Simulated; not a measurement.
Runs of the program on EuMg2Sb2. Symmetry: P-3m1, No. 164, trigonal system. Conventional cell: a = 4.695 Å, b = 4.695 Å, c = 7.724 Å, α = 90.00°, β = 90.00°, γ = 120.00°. Around Eu (site symmetry -3m) lie 6 Sb at 3.34 Å. Sb (site symmetry 3m) has 4 Mg at 2.86 to 2.92 Å as nearest neighbours. Mg (site symmetry 3m) is surrounded by 4 Sb at 2.86 to 2.92 Å.

```tsv
task	level	spin	cell	k mesh	smearing	points for each segment of the path	gap on the mesh (eV)	pressure (GPa)	moment (μB)	largest force (eV/Å)
band structure	LDA	non-collinear, ferromagnetic start, SOC	as given	5 × 5 × 3	fermi-dirac 0.05 eV	14	none	(b)	6.95	0.15
relaxation of cell and atoms	PBEsol	collinear, ferromagnetic start	relaxed	7 × 7 × 4	fermi-dirac 0.05 eV	-	-	0.0	7.00	-
band structure	PBEsol	collinear, ferromagnetic start	as given	7 × 7 × 4	fermi-dirac 0.05 eV	14	none	(a)	7.00	0.19
single point	PBE	collinear, ferromagnetic start	as given	7 × 7 × 4	gaussian 0.011 eV	-	none	0.4	7.00	0.14
band structure	PBE	collinear, ferromagnetic start	as given	7 × 7 × 4	fermi-dirac 0.05 eV	14	none	0.4	7.00	0.13
```

Alike in all rows: potentials or basis built-in PAW; cutoff (eV) 420.

Problem. Fill in the values left out.

Solution. (a) -1.3; (b) -2.9.

Caveats: a cell with one magnetic atom can't hold antiferromagnetic order, which such compounds often take; without U or exact exchange the f levels are misplaced, which can close gaps and shift moments and volumes; spin-orbit coupling is left out, which moves the levels of the heavy elements (some runs); the PAW data sets come from PBE, with cores solved anew for the run's functional, which leaves a small shift of forces and pressure (some runs); the thresholds are loose for stress (some runs); the plane-wave basis is chosen anew once the cell has moved, so the energies of steps on either side of that aren't comparable (some runs).

A k mesh can miss the band edges, and rows without SOC leave out spin-orbit coupling on Eu, Sb.

A gap of «none» marks a metal or a gap under the smearing width.

Wall time of the runs with 5 atoms in the input: PBE single point, 11 s; PBE band structure, 23 s; PBEsol band structure, 24 s; PBEsol cell relaxation, 29 s; LDA band structure with spin-orbit coupling, 2.5 min. They ran on 2 threads of Intel Xeon 6975P-C (Granite Rapids). Launch command: `dft run input.yaml --threads 2 --pin off --max-ram 5632MiB --backend cpu --events-out ev --progress --plain --runs-dir out`. The times give a sense of scale, and aren't a controlled comparison. The hosts were shared, so the times are rough. The program was a development build.
